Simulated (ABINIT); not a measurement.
**TiRu in ABINIT: convergence with k mesh**

Input of the first run (k mesh 2 × 2 × 2); the others differ in this setting and in those tied to it:

run.abi

```
pp_dirpath "./"
pseudos "Ru.upf, Ti.upf"

acell 3.067 3.067 3.067 Angstrom
rprim
     1.0000000000     0.0000000000     0.0000000000
     0.0000000000     1.0000000000     0.0000000000
     0.0000000000     0.0000000000     1.0000000000
ntypat 2
znucl 44 22
natom 2
typat 1 2
xred
     0.0000000000     0.0000000000     0.0000000000
     0.5000000000     0.5000000000     0.5000000000

ecut 1142.878222 eV

kptopt 1
ngkpt 2 2 2
nshiftk 1
shiftk 0.0 0.0 0.0

ixc -106131

nband 18
occopt 4
tsmear 0.00367493

nstep 100
tolvrs 1.0e-10

iomode 3
prtwf 0
prtden 0
prteig 0
prtebands 0
enunit 1
```

Potentials or basis: PseudoDojo NC SR PBE v0.5 stringent.

Launch:

```console
$ abinit run.abi > log 2>&1
```

Hardware: 1 thread of Arm Neoverse V1, with other jobs on the host.

**Question.** The values tried are 2 × 2 × 2, 3 × 3 × 3, 4 × 4 × 4, 5 × 5 × 5, 7 × 7 × 7, 8 × 8 × 8, 9 × 9 × 9, 11 × 11 × 11, 14 × 14 × 14, loosest first. From which on does the gap on the mesh stay within 0.01 eV of the tightest run that finished?

**Answer.** From 4 × 4 × 4 on.

| k mesh | energy less the tightest run (meV/atom) | pressure (GPa) | gap on the mesh (eV) | SCF cycles | CPU time (s) | peak memory (GiB) |
| --- | --- | --- | --- | --- | --- | --- |
| 2 × 2 × 2 | 962.77 | 15.57 | 0.000 | 34 | 12 | 0.06 |
| 3 × 3 × 3 | -47.15 | 13.50 | 0.599 | 24 | 13 | 0.06 |
| 4 × 4 × 4 | 43.33 | 11.71 | 0.000 | 20 | 24 | 0.07 |
| 5 × 5 × 5 | -11.65 | 11.32 | 0.000 | 18 | 25 | 0.07 |
| 7 × 7 × 7 | 6.03 | 11.86 | 0.000 | 25 | 65 | 0.07 |
| 8 × 8 × 8 | 0.71 | 10.87 | 0.000 | 28 | 130 | 0.08 |
| 9 × 9 × 9 | 2.12 | 11.51 | 0.000 | 19 | 88 | 0.09 |
| 11 × 11 × 11 | 3.09 | 11.24 | 0.000 | 19 | 140 | 0.1 |
| 14 × 14 × 14 | 0.00 | 11.38 | 0.000 | 26 | 390 | 0.14 |

Not settled before the last step: the energy (to 1 meV/atom), the pressure (to 0.1 GPa). Meshes of other sizes hit other points, so gaps and Fermi surfaces needn't settle smoothly. The tightest run that finished is the yardstick and may itself not be fully converged.

Caveat, for the tightest run too: the potentials were made for another functional, which shifts forces and pressure.
